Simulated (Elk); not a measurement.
Runs of Elk 11.2.3 (patched build) on CaF2 (Fluorite). The structure is cubic, space group Fm-3m (No. 225). The conventional cell has a = 5.462 Å, b = 5.462 Å, c = 5.462 Å, α = 90.00°, β = 90.00°, γ = 90.00°. Around Ca (site symmetry m-3m) lie 8 F at 2.37 Å. Around F (site symmetry -43m) lie 4 Ca at 2.37 Å. 

```tsv
task	level	potentials or basis	band path	tasks	gmaxvr	lmaxapw	mixtype	rgkmax	gap on the mesh (eV)
band structure	TB-mBJ	APW+lo	G-X-W-K-G-L-U-W-L-K	[0, 21]	14	9	1	8	(a)
band structure	PBEsol	APW+lo	G-X-W-K-G-L-U-W-L-K	[0, 21]	14	9	-	8	7.11
single point	PBEsol	APW+lo converged	-	[0, 33, 43, 53]	20	10	-	10	7.11
band structure	LDA	APW+lo	G-X-W-K-G-L-U-W-L-K	[0, 21]	14	9	-	8	6.91
```

Alike in all rows: no spin polarisation; cell as given; k mesh 8 × 8 × 8; smearing fermi-dirac 0.05 eV.

Task: Estimate the missing entries.

Result: (a) 10.18.

Caveats: this is a model potential without an energy functional, so only levels have meaning (some runs).

A k mesh can miss the band edges.

Wall times with 3 atoms in the input: LDA band structure, 6 s; PBEsol band structure, 6.3 s; TB-mBJ band structure, 23 s; PBEsol single point, 35 s. They ran on 8 threads of Arm Neoverse V1 or Arm Neoverse V2. The times give a sense of scale, and aren't a controlled comparison. The hosts were shared, so the times are rough.
